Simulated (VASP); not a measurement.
BPO4:

```
P O B
1.0
    -2.16600    2.16600    3.32000
     2.16600   -2.16600    3.32000
     2.16600    2.16600   -3.32000
P O B
1 4 1
Direct
  0.00000 0.00000 0.00000
  0.00700 0.60900 0.87800
  0.87100 0.99300 0.60200
  0.73100 0.12900 0.12200
  0.39100 0.26900 0.39800
  0.75000 0.25000 0.50000
```

Base run:

| Property | Result |
| --- | --- |
| Program | VASP 6.6.1 |
| Functional | TPSS |
| Potentials or basis | VASP PAW PBE potentials, release 64 (P, O, B) |
| Cutoff | 520 eV |
| k mesh | 9 × 9 × 9 |
| Occupations | fermi-dirac, width 0.05 eV |
| Spin | no spin polarisation |

Its results: band gap on the k mesh 7.81 eV, indirect (least direct gap 8.00 eV); pressure 7.3 GPa; largest force 1.503 eV/Å.

Problem. The run is repeated on the same cell with these changes: functional from TPSS to SCAN. What comes out?

Solution. Band gap on the k mesh 8.10 eV, indirect (least direct gap 8.31 eV); pressure 0.0 GPa; largest force 1.746 eV/Å.

Caveats: the PAW data sets were made with another functional, which shifts forces and pressure a little.

Wall time of the runs with 6 atoms in the input: TPSS band structure, 19 min; SCAN band structure, 20 min. They ran on one MPI rank of Intel Xeon Platinum 8559C (Emerald Rapids). Launch command: `mpirun -np 1 vasp_std > vasp.out`. Each time covers all that its run computed. The hosts were shared with other jobs.
